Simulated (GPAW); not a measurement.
# Sc (P6_3/mmc) in GPAW: settings compared

Aim: see how the results for Sc move with the level of theory and the settings. Levels: PBEsol+U, LDA, WC, SCAN. Tasks: band structure, equation of state.

Everything below comes from runs of GPAW 26.7.0. Logs are shortened: lines on timing, memory, paths and dates and some standing lists are left out, and cuts for length are marked. The log counts tension as positive stress, the text compression.

## 1. The crystal as given

Symmetry: P6_3/mmc, No. 194, hexagonal system. The conventional cell has a = 3.309 Å, b = 3.309 Å, c = 5.273 Å, α = 90.00°, β = 90.00°, γ = 120.00°. Around Sc (site symmetry -6m2) lie 12 Sc at 3.26 to 3.31 Å.

## 2. Band structure, PBEsol+U

Contents of run.py:

```python
from ase import Atoms
from ase.dft.bandgap import bandgap
from ase.io import write
from ase.units import GPa
from gpaw import GPAW, PW, setup_paths

setup_paths.insert(0, '.')

atoms = Atoms(['Sc', 'Sc'],
              cell=[[3.309, 0.0, 0.0],
                    [-1.6545, 2.8656780611, 0.0],
                    [0.0, 0.0, 5.2733]],
              scaled_positions=[[0.6666666667, 0.3333333333, 0.75],
                                [0.3333333333, 0.6666666667, 0.25]],
              pbc=True)

calc = GPAW(mode=PW(600),
            xc='PBEsol',
            kpts={'size': (9, 9, 5), 'gamma': True},
            occupations={'name': 'fermi-dirac', 'width': 0.05},
            setups={'Sc': ':d,4.3'},
            nbands=23,
            convergence={'density': 1e-05, 'energy': 1e-05},
            maxiter=150,
            txt='gpaw.txt')
atoms.calc = calc
energy = atoms.get_potential_energy()
forces = atoms.get_forces()
stress = atoms.get_stress()
calc.write('gs.gpw')
write('result.traj', atoms)
print(f'Energy: {energy:.6f} eV')
print('Forces (eV/A):')
print(forces.round(4))
print('Stress (GPa):', (stress / GPa).round(3))
print('Fermi level:', round(calc.get_fermi_level(), 4), 'eV')
print(f'Gap: {bandgap(calc)[0]:.4f} eV, direct: {bandgap(calc, direct=True)[0]:.4f} eV')

path = atoms.cell.bandpath('GMKGALHA,LM,KH', npoints=100, eps=1e-4)
bs_calc = calc.fixed_density(kpts=path, symmetry='off', nbands=36,
                             convergence={'bands': 'CBM+6.0', 'eigenstates': 1e-6}, txt='bands.txt')
bs = bs_calc.band_structure()
bs.write('bs.json')
print(f'Gap on the path: {bandgap(bs_calc)[0]:.4f} eV')
```

Potentials or basis: PAW data sets generated in the run's folder for this functional, pw.

On the command line:

```sh
$ gpaw-setup -f PBEsol Sc
$ OMP_NUM_THREADS=1 python run.py
```

gpaw.txt:

```text
__  _  _
 | _ |_)|_||  |
 |__||  | ||/\| - 26.7.0

Input parameters:
  mode=PW(ecut=600.0),
  convergence={'density': 1e-05, 'energy': 1e-05},
  kpts=MonkhorstPack(size=(9, 9, 5), gamma=True),
  maxiter=150,
  nbands=23,
  occupations=Occupations(name='fermi-dirac', width=0.05),
  setups={'Sc': ':d,4.3'},
  xc=XC(name='PBEsol')

Diagonalizing LCAO Hamiltonian
Converting LCAO to pw mode

           Sc

        Sc

Atoms  # Å, Bohr magnetons
|   | symbol |         x |        y |        z |    initial magnetic moments |
|---|--------|-----------|----------|----------|-----------------------------|
| 0 |     Sc |  1.654500 | 0.955226 | 3.954975 | ( 0.0000,  0.0000,  0.0000) |
| 1 |     Sc | -0.000000 | 1.910452 | 1.318325 | ( 0.0000,  0.0000,  0.0000) |

Unit cell  # Å
| periodic |         x |        y |        z |  lengths |     angles |
|----------|-----------|----------|----------|----------|------------|
|      yes |  3.309000 | 0.000000 | 0.000000 | 3.309000 |  90.000000 |
|      yes | -1.654500 | 2.865678 | 0.000000 | 3.309000 |  90.000000 |
|      yes |  0.000000 | 0.000000 | 5.273300 | 5.273300 | 120.000000 |

Number of symmetries: 12
Symmetry operations  # r_c * U_cc + t_c -> r_c
|    | kind |            matrix            |
|----|------|------------------------------|
|  0 |  σ   |  1, 1, 0,  0,-1, 0,  0, 0, 1 |
|  1 |  S6  |  1, 1, 0, -1, 0, 0,  0, 0,-1 |
|  2 |  E   |  1, 0, 0,  0, 1, 0,  0, 0, 1 |
|  3 |  C2  |  1, 0, 0, -1,-1, 0,  0, 0,-1 |
|  4 |  C2  |  0, 1, 0,  1, 0, 0,  0, 0,-1 |
|  5 |  C3  |  0, 1, 0, -1,-1, 0,  0, 0, 1 |
|  6 |  S6  |  0,-1, 0,  1, 1, 0,  0, 0,-1 |
|  7 |  σ   |  0,-1, 0, -1, 0, 0,  0, 0, 1 |
|  8 |  σ   | -1, 0, 0,  1, 1, 0,  0, 0, 1 |
|  9 |  i   | -1, 0, 0,  0,-1, 0,  0, 0,-1 |
| 10 |  C3  | -1,-1, 0,  1, 0, 0,  0, 0, 1 |
| 11 |  C2  | -1,-1, 0,  0, 1, 0,  0, 0,-1 |

BZ-sampling:
  Number of BZ points: 405
  Number of IBZ points: 50

  Monkhorst-Pack size: [9, 9, 5]
  Monkhorst-Pack shift: [0, 0, 0]

K-points  # in reciprocal-cell coordinates
|     |                                coordinates |     weight |
|-----|--------------------------------------------|------------|
|   0 | (  0.00000000,   0.00000000,   0.00000000) | 0.00246914 |
|   1 | (  0.00000000,   0.00000000,   0.20000000) | 0.00493827 |
|   2 | (  0.00000000,   0.00000000,   0.40000000) | 0.00493827 |
|   3 | (  0.11111111,   0.00000000,  -0.40000000) | 0.01481481 |
|   4 | (  0.11111111,   0.00000000,  -0.20000000) | 0.01481481 |
|   5 | (  0.11111111,   0.00000000,   0.00000000) | 0.01481481 |
|   6 | (  0.11111111,   0.00000000,   0.20000000) | 0.01481481 |
|   7 | (  0.11111111,   0.00000000,   0.40000000) | 0.01481481 |
|   8 | (  0.22222222,  -0.11111111,   0.00000000) | 0.01481481 |
|   9 | (  0.22222222,  -0.11111111,   0.20000000) | 0.02962963 |
| ... |                                            |            |
|  49 | (  0.44444444,   0.44444444,   0.40000000) | 0.02962963 |

Plane wave coefficients: 1713
Cutoff: 600.0 eV

Spin-components: 1 (collinear spins)
Bands:           23
Projectors:      12
Spin-degeneracy: 2
Datatype:        complex128

Parallelization:
  kpt:    1
  domain: 1
  band:   1

Density:
  Valence electrons: 22.0
  Components: 1
  Grid points: [20 20 30]
  Charge: 0.0  # |e|

Potential:
  Grid points: [20 20 30]

species:
  Sc:
    name:    Scandium
    Z:       21.0
    valence: 11
    core:    10
    charge:  0.0  # [|e|]
    Hubbard: {U: 4.3,  # eV
              l: 2,
              scale: True}
    compensation charges:
      type: gauss
      rc: 0.39  # [Å]
      lmax: 2
    cutoffs:
      filter: 2.14  # [Å]
      core: 1.08  # [Å]
    projectors
    | kind |    occ | energy [eV] | rcut [Å] |
    |------|--------|-------------|----------|
    |   3s |  2.000 |     -54.868 |    1.228 |
    |   4s |  2.000 |      -4.188 |    1.228 |
    |   3p |  6.000 |     -33.549 |    1.281 |
    |   4p |  0.000 |      -1.451 |    1.281 |
    |   3d |  1.000 |      -3.246 |    1.196 |
    |    d |        |      23.966 |    1.196 |

    Using partial waves for Sc as LCAO basis

Reference energy: -41528.191255  # eV

eigensolver:
  PPCG
  Converge bands: occupied
  niter=2

density mixing:
  MSR1-Mixer
  Pratt-step length: 0.05
  Maximum mixing coefficient: 0.75
  Old densities: 10
  SVD Regularization: 0.005
  Good broyden scale: 1.0
  Trust region scale: 1.0
  Backstep threshold: 4.0
  History deletion threshold: 6.0
  Fourier metric: weight=20.0, sigma=0.015

occupation numbers:
  Fermi-Dirac:
    width: 0.0500  # eV

poisson solver:
  ecut: 4800.0  # eV

xc functional:
  name: PBEsol with 2 nearest neighbor stencil

convergence criteria:
- Maximum integral of absolute [dens]ity change: 1e-05 electrons / valence electron
- Maximum [total energy] change in last 3 cyles: 1e-05 eV / valence electron
- Maximum integral of absolute [eigenst]ate change: 4e-08 eV^2 / valence electron
maximum number of iterations: 150

SCF iterations
|iter     | |      energy | eigst |  dens |
|---------|-|-------------|-------|-------|
|iter:   1| |   -7.016243 | +0.32 |       |
|iter:   2| |   -6.894940 | -0.97 | -1.10 |
|iter:   3| |   -6.264695 | -0.69 | -1.14 |
|iter:   4| |   -6.261777 | -1.75 | -1.81 |
|iter:   5| |   -6.261994 | -3.05 | -2.19 |
|iter:   6| |   -6.262011 | -3.75 | -3.53 |
|iter:   7| |   -6.262017c| -4.40 | -3.95 |
|iter:   8| |   -6.262017c| -4.93 | -4.75 |
|iter:   9| |   -6.262018c| -5.72 | -5.37c|
|iter:  10| |   -6.262018c| -7.82c| -6.06c|

Converged in 10 steps
Energy contributions relative to reference atoms: (reference = -41528.191255)

Energy contributions:
  Kinetic:           0.764860
  Coulomb:          -2.421008
  Zero:              0.231643
  External:          0.000000
  Xc:               -4.821436
  Entropy:          -0.032154
  Spinorbit:         0.000000
  ----------------------------
  Free energy:      -6.278095
  Extrapolated:     -6.262018

dipole moment: (0.000000, 0.000000, 0.000001)  # |e|*Ang

Fermi level: 6.055
Eigenvalues  # (at kpt = [0.000, 0.000, 0.000])
| band index |      eig [eV] | occ [0-2] |
|------------|---------------|-----------|
|          0 |       -44.837 |     2.000 |
|        ... |               |           |
|          3 |       -23.339 |     2.000 |
|          4 |       -23.339 |     2.000 |
|          5 |       -23.285 |     2.000 |
|          6 |       -23.285 |     2.000 |
|          7 |       -23.272 |     2.000 |
|          8 |         0.297 |     2.000 |
[... 8 lines left out ...]
|         17 |         9.127 |     0.000 |
|         18 |        10.469 |     0.000 |
|        ... |               |           |
|         22 |        19.637 |     0.000 |

No gap
No difference between direct/indirect transitions

Forces  # eV/Ang
|        x |        y |        z |
|----------|----------|----------|
|  0.00000 | -0.00000 |  0.00001 |  # Sc   0
| -0.00000 | -0.00000 | -0.00001 |  # Sc   1

Stress tensor  # eV/Ang^3
|         x |         y |         z |
|-----------|-----------|-----------|
| -0.025274 | -0.000000 |  0.000000 |
| -0.000000 | -0.025274 |  0.000000 |
|  0.000000 |  0.000000 | -0.021572 |

# Writing to gs.gpw (mode='')
```

Run time: 2.2 min. Hardware: 1 thread of Arm Neoverse N1, shared host; peak memory 0.33 GiB.

Results:

```
Free energy             : -6.2781 eV
Pressure                : 3.9 GPa
Band gap along the path : none (metal or under the smearing width)
```

Stress tensor (GPa, compression positive):
```
4.05 0.00 0.00
0.00 4.05 0.00
0.00 0.00 3.46
```

Levels at the corners of the path, in eV from the Fermi level:
| point | band 7 | band 8 | band 9 | band 10 | band 11 | band 12 | band 13 | band 14 | band 15 | band 16 |
| --- | --- | --- | --- | --- | --- | --- | --- | --- | --- | --- |
| Γ | -29.34 | -29.33 | -5.76 | -1.80 | -0.24 | 2.19 | 2.19 | 2.30 | 2.65 | 2.65 |
| M | -29.42 | -29.38 | -1.90 | -1.29 | -0.50 | -0.31 | 1.36 | 1.99 | 2.07 | 4.61 |
| K | -29.47 | -29.47 | -0.83 | -0.83 | -0.80 | -0.15 | 1.26 | 1.26 | 2.35 | 4.29 |
| Γ | -29.34 | -29.33 | -5.76 | -1.80 | -0.24 | 2.19 | 2.19 | 2.30 | 2.65 | 2.65 |
| A | -29.37 | -29.37 | -4.26 | -4.26 | 1.20 | 1.20 | 2.14 | 2.14 | 2.14 | 2.14 |
| L | -29.42 | -29.42 | -1.52 | -1.52 | -0.13 | -0.13 | 1.24 | 1.24 | 3.00 | 3.00 |
| H | -29.39 | -29.39 | -0.44 | -0.44 | 0.01 | 0.01 | 0.10 | 0.10 | 2.95 | 2.95 |
| A | -29.37 | -29.37 | -4.26 | -4.26 | 1.20 | 1.20 | 2.14 | 2.14 | 2.14 | 2.14 |
| L | -29.42 | -29.42 | -1.52 | -1.52 | -0.13 | -0.13 | 1.24 | 1.24 | 3.00 | 3.00 |
| M | -29.42 | -29.38 | -1.90 | -1.29 | -0.50 | -0.31 | 1.36 | 1.99 | 2.07 | 4.61 |
| K | -29.47 | -29.47 | -0.83 | -0.83 | -0.80 | -0.15 | 1.26 | 1.26 | 2.35 | 4.29 |
| H | -29.39 | -29.39 | -0.44 | -0.44 | 0.01 | 0.01 | 0.10 | 0.10 | 2.95 | 2.95 |

Caveat: U without spin polarisation on a metal has little footing; the U is typed as a test and isn't derived for this compound.

## 3. Equation of state, LDA

Contents of run.py:

```python
from ase.eos import EquationOfState
from ase.io import Trajectory, read
from ase.units import GPa
from gpaw import GPAW, PW

atoms = read('POSCAR')

traj = Trajectory('eos.traj', 'w')
volumes, energies = [], []
for x in [0.94, 0.96, 0.98, 1.0, 1.02, 1.04, 1.06]:
    a = atoms.copy()
    a.set_cell(atoms.cell * x**(1 / 3), scale_atoms=True)
    calc = GPAW(mode=PW(600),
                xc='LDA',
                kpts={'size': (9, 9, 5), 'gamma': True},
                occupations={'name': 'methfessel-paxton', 'order': 0, 'width': 0.05},
                nbands=23,
                convergence={'density': 1e-05, 'energy': 1e-05},
                maxiter=150,
                txt=f'eos-{x:.2f}.txt')
    a.calc = calc
    energies.append(a.get_potential_energy(force_consistent=True))
    volumes.append(a.get_volume())
    p = -a.get_stress()[:3].mean() / GPa
    calc.write(f'eos-{x:.2f}.gpw')
    traj.write(a)
    print(f'{x:.2f} {volumes[-1]:10.4f} A^3 {energies[-1]:14.6f} eV {p:9.3f} GPa', flush=True)

v0, e0, B = EquationOfState(volumes, energies, eos='birchmurnaghan').fit()
print(f'V0 = {v0:.4f} A^3, E0 = {e0:.6f} eV, B0 = {B / GPa:.2f} GPa')
```

Contents of POSCAR:

```
Sc
1.0
    3.3090000000      0.0000000000      0.0000000000
   -1.6545000000      2.8656780611      0.0000000000
    0.0000000000      0.0000000000      5.2733000000
Sc
2
Direct
    0.6666666667      0.3333333333      0.7500000000
    0.3333333333      0.6666666667      0.2500000000
```

Potentials or basis: the program's PAW data sets (release 1.2.1) made for this functional, pw.

On the command line:

```sh
$ OMP_NUM_THREADS=1 python run.py
```

The program printed:

```text
__  _  _
 | _ |_)|_||  |
 |__||  | ||/\| - 26.7.0

Input parameters:
  mode=PW(ecut=600.0),
  convergence={'density': 1e-05, 'energy': 1e-05},
  kpts=MonkhorstPack(size=(9, 9, 5), gamma=True),
  maxiter=150,
  nbands=23,
  occupations=Occupations(name='methfessel-paxton', order=0, width=0.05),
  xc=XC(name='LDA')

Diagonalizing LCAO Hamiltonian
Converting LCAO to pw mode

           Sc

        Sc

Atoms  # Å, Bohr magnetons
|   | symbol |         x |        y |        z |    initial magnetic moments |
|---|--------|-----------|----------|----------|-----------------------------|
| 0 |     Sc |  1.620725 | 0.935726 | 3.874239 | ( 0.0000,  0.0000,  0.0000) |
| 1 |     Sc | -0.000000 | 1.871452 | 1.291413 | ( 0.0000,  0.0000,  0.0000) |

Unit cell  # Å
| periodic |         x |        y |        z |  lengths |     angles |
|----------|-----------|----------|----------|----------|------------|
|      yes |  3.241450 | 0.000000 | 0.000000 | 3.241450 |  90.000000 |
|      yes | -1.620725 | 2.807178 | 0.000000 | 3.241450 |  90.000000 |
|      yes |  0.000000 | 0.000000 | 5.165651 | 5.165651 | 120.000000 |

Number of symmetries: 12
Symmetry operations  # r_c * U_cc + t_c -> r_c
|    | kind |            matrix            |
|----|------|------------------------------|
|  0 |  σ   |  1, 1, 0,  0,-1, 0,  0, 0, 1 |
|  1 |  S6  |  1, 1, 0, -1, 0, 0,  0, 0,-1 |
|  2 |  E   |  1, 0, 0,  0, 1, 0,  0, 0, 1 |
|  3 |  C2  |  1, 0, 0, -1,-1, 0,  0, 0,-1 |
|  4 |  C2  |  0, 1, 0,  1, 0, 0,  0, 0,-1 |
|  5 |  C3  |  0, 1, 0, -1,-1, 0,  0, 0, 1 |
|  6 |  S6  |  0,-1, 0,  1, 1, 0,  0, 0,-1 |
|  7 |  σ   |  0,-1, 0, -1, 0, 0,  0, 0, 1 |
|  8 |  σ   | -1, 0, 0,  1, 1, 0,  0, 0, 1 |
|  9 |  i   | -1, 0, 0,  0,-1, 0,  0, 0,-1 |
| 10 |  C3  | -1,-1, 0,  1, 0, 0,  0, 0, 1 |
| 11 |  C2  | -1,-1, 0,  0, 1, 0,  0, 0,-1 |

BZ-sampling:
  Number of BZ points: 405
  Number of IBZ points: 50

  Monkhorst-Pack size: [9, 9, 5]
  Monkhorst-Pack shift: [0, 0, 0]

K-points  # in reciprocal-cell coordinates
|     |                                coordinates |     weight |
|-----|--------------------------------------------|------------|
|   0 | (  0.00000000,   0.00000000,   0.00000000) | 0.00246914 |
|   1 | (  0.00000000,   0.00000000,   0.20000000) | 0.00493827 |
|   2 | (  0.00000000,   0.00000000,   0.40000000) | 0.00493827 |
|   3 | (  0.11111111,   0.00000000,  -0.40000000) | 0.01481481 |
|   4 | (  0.11111111,   0.00000000,  -0.20000000) | 0.01481481 |
|   5 | (  0.11111111,   0.00000000,   0.00000000) | 0.01481481 |
|   6 | (  0.11111111,   0.00000000,   0.20000000) | 0.01481481 |
|   7 | (  0.11111111,   0.00000000,   0.40000000) | 0.01481481 |
|   8 | (  0.22222222,  -0.11111111,   0.00000000) | 0.01481481 |
|   9 | (  0.22222222,  -0.11111111,   0.20000000) | 0.02962963 |
| ... |                                            |            |
|  49 | (  0.44444444,   0.44444444,   0.40000000) | 0.02962963 |

Plane wave coefficients: 1593
Cutoff: 600.0 eV

Spin-components: 1 (collinear spins)
Bands:           23
Projectors:      12
Spin-degeneracy: 2
Datatype:        complex128

Parallelization:
  kpt:    1
  domain: 1
  band:   1

Density:
  Valence electrons: 22.0
  Components: 1
  Grid points: [20 20 30]
  Charge: 0.0  # |e|

Potential:
  Grid points: [20 20 30]

species:
  Sc:
    name:    Scandium
    Z:       21.0
    valence: 11
    core:    10
    charge:  0.0  # [|e|]
    compensation charges:
      type: gauss
      rc: 0.39  # [Å]
      lmax: 2
    cutoffs:
      filter: 2.14  # [Å]
      core: 1.08  # [Å]
    projectors
    | kind |    occ | energy [eV] | rcut [Å] |
    |------|--------|-------------|----------|
    |   3s |  2.000 |     -54.706 |    1.228 |
    |   4s |  2.000 |      -4.292 |    1.228 |
    |   3p |  6.000 |     -33.568 |    1.281 |
    |   4p |  0.000 |      -1.520 |    1.281 |
    |   3d |  1.000 |      -3.425 |    1.196 |
    |    d |        |      23.786 |    1.196 |

    Using partial waves for Sc as LCAO basis

Reference energy: -41483.256425  # eV

eigensolver:
  PPCG
  Converge bands: occupied
  niter=2

density mixing:
  MSR1-Mixer
  Pratt-step length: 0.05
  Maximum mixing coefficient: 0.75
  Old densities: 10
  SVD Regularization: 0.005
  Good broyden scale: 1.0
  Trust region scale: 1.0
  Backstep threshold: 4.0
  History deletion threshold: 6.0
  Fourier metric: weight=20.0, sigma=0.015

occupation numbers:
  Methfessel-Paxton:
    width: 0.0500  # eV
    order: 0

poisson solver:
  ecut: 4800.0  # eV

xc functional:
  name: None

convergence criteria:
- Maximum integral of absolute [dens]ity change: 1e-05 electrons / valence electron
- Maximum [total energy] change in last 3 cyles: 1e-05 eV / valence electron
- Maximum integral of absolute [eigenst]ate change: 4e-08 eV^2 / valence electron
maximum number of iterations: 150

SCF iterations
|iter     | |      energy | eigst |  dens |
|---------|-|-------------|-------|-------|
|iter:   1| |  -10.531713 | +0.23 |       |
|iter:   2| |  -10.506320 | -0.99 | -1.42 |
|iter:   3| |  -10.380153 | -1.34 | -1.46 |
|iter:   4| |  -10.383925 | -2.57 | -2.07 |
|iter:   5| |  -10.385120 | -3.87 | -2.37 |
|iter:   6| |  -10.385120 | -4.85 | -3.78 |
|iter:   7| |  -10.385121c| -5.71 | -4.34 |
|iter:   8| |  -10.385121c| -6.39 | -5.19c|
|iter:   9| |  -10.385121c| -7.38 | -6.22c|
|iter:  10| |  -10.385121c| -8.26c| -6.79c|

Converged in 10 steps
Energy contributions relative to reference atoms: (reference = -41483.256425)

Energy contributions:
  Kinetic:          -1.103987
  Coulomb:           2.001004
  Zero:              0.350101
  External:          0.000000
  Xc:              -11.629069
  Entropy:          -0.006340
  Spinorbit:         0.000000
  ----------------------------
  Free energy:     -10.388290
  Extrapolated:    -10.385121

dipole moment: (0.000000, 0.000000, 0.000001)  # |e|*Ang

Fermi level: 5.760
Eigenvalues  # (at kpt = [0.000, 0.000, 0.000])
| band index |      eig [eV] | occ [0-2] |
|------------|---------------|-----------|
|          0 |       -43.034 |     2.000 |
|        ... |               |           |
|          2 |       -22.180 |     2.000 |
|          3 |       -21.764 |     2.000 |
|          4 |       -21.764 |     2.000 |
|          5 |       -21.693 |     2.000 |
|          6 |       -21.693 |     2.000 |
|          7 |       -21.674 |     2.000 |
[... 8 lines left out ...]
|         16 |         8.210 |     0.000 |
|         17 |         8.210 |     0.000 |
|        ... |               |           |
|         22 |        20.326 |     0.000 |

No gap
No difference between direct/indirect transitions

Stress tensor  # eV/Ang^3
|        x |        y |        z |
|----------|----------|----------|
| 0.010363 | 0.000000 | 0.000000 |
| 0.000000 | 0.010363 | 0.000000 |
| 0.000000 | 0.000000 | 0.023599 |

# Writing to eos-0.94.gpw (mode='')
```

stdout:

```text
0.94    47.0040 A^3     -10.388290 eV    -2.367 GPa
0.96    48.0040 A^3     -10.370243 eV    -3.451 GPa
0.98    49.0041 A^3     -10.345739 eV    -4.436 GPa
1.00    50.0042 A^3     -10.315371 eV    -5.332 GPa
1.02    51.0043 A^3     -10.279663 eV    -6.147 GPa
1.04    52.0044 A^3     -10.239102 eV    -6.888 GPa
1.06    53.0045 A^3     -10.194128 eV    -7.561 GPa
<dir> UserWarning: The minimum volume of your fit is not in your volumes.  You may not have a minimum in your dataset!
  warnings.warn(
V0 = 45.1207 A^3, E0 = -10.402462 eV, B0 = 61.27 GPa
```

eos-0.98.txt:

```text
SCF iterations
|iter     | |      energy | eigst |  dens |
|---------|-|-------------|-------|-------|
|iter:   1| |  -10.498490 | +0.20 |       |
|iter:   2| |  -10.470697 | -1.01 | -1.40 |
|iter:   3| |  -10.337557 | -1.31 | -1.44 |
[... 34 lines left out ...]
|          5 |       -22.156 |     2.000 |
|          6 |       -22.156 |     2.000 |
|          7 |       -22.137 |     2.000 |
[... 8 lines left out ...]
|         16 |         7.780 |     0.000 |
|         17 |         7.780 |     0.000 |
|        ... |               |           |
|         22 |        19.694 |     0.000 |

No gap
No difference between direct/indirect transitions

Stress tensor  # eV/Ang^3
|         x |         y |        z |
|-----------|-----------|----------|
|  0.023799 | -0.000000 | 0.000000 |
| -0.000000 |  0.023799 | 0.000000 |
|  0.000000 |  0.000000 | 0.035466 |

# Writing to eos-0.98.gpw (mode='')
```

Run time: 5.1 min. Hardware: 1 thread of Arm Neoverse N1, shared host; peak memory 0.32 GiB.

What came out:

```yaml
Equilibrium_volume: "22.56 Å³/atom (rough: see the caveat)"
Bulk_modulus_at_fixed_shape_and_positions: 61 GPa (rough)
```

Energy against volume, from the lowest point:
| volume (Å³/atom) | energy (meV/atom) |
| --- | --- |
| 23.502 | 0.00 |
| 24.002 | 9.02 |
| 24.502 | 21.28 |
| 25.002 | 36.46 |
| 25.502 | 54.31 |
| 26.002 | 74.59 |
| 26.502 | 97.08 |

Caveat: the minimum lies near or beyond the end of the volumes run; the cell was scaled at fixed shape and fractional positions, which overstates the stiffness of a crystal with free parameters, most of all of layers and chains.

(Part 1 of 2 ends here.)
